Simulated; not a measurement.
# LaS: the cost of one run

Program: an electronic-structure code. Level of theory: DFT, levels as named, plane waves, PAW. These are calculated values, not measurements.

## (1) Starting point

It takes space group Fm-3m (No. 225, cubic). The conventional cell has a = 5.854 Å, b = 5.854 Å, c = 5.854 Å, α = 90.00°, β = 90.00°, γ = 90.00°. Around La (site symmetry m-3m) lie 6 S at 2.93 Å. Around S (site symmetry m-3m) lie 6 La at 2.93 Å.

Structure file:

```
CELL_PARAMETERS angstrom
0.00000 2.92700 2.92700
2.92700 0.00000 2.92700
2.92700 2.92700 0.00000
ATOMIC_POSITIONS crystal
La 0.00000 0.00000 0.00000
S 0.50000 0.50000 0.50000
```

## (2) PBE: cell and atoms

The input, input.yaml:

```yaml
crystal:
  lattice:
    - [0.0, 2.927, 2.927]
    - [2.927, 0.0, 2.927]
    - [2.927, 2.927, 0.0]
  atoms:
    - { symbol: La, position: [0.0, 0.0, 0.0] }
    - { symbol: S, position: [0.5, 0.5, 0.5] }
  symmetry: { tolerance: 0.0003 }
hamiltonian:
  xc: pbe
  pseudopotentials: { kind: paw, paw: { folder: soft_1 } }
basis:
  ecutwfc: 420
magnetization:
  spin_polarized: false
scf:
  occupations: { method: fermi_dirac, width: 0.1 }
kpoints:
  mp_grid: { grid: [9, 9, 9], shift: [0, 0, 0] }
output:
  forces: true
  stress: true
  eigenvalues: true
relax:
  max_steps: 60
  cell: {}
```

Run with:

```console
> dft run input.yaml --threads 2 --pin off --max-ram 5632MiB --backend cpu --events-out ev --progress --plain --runs-dir out
```

**Question.** How long does this run take on 2 threads of Arm Neoverse V1, shared host, and how much memory does it need?

About 4.5 s, with a peak of 0.33 GiB.
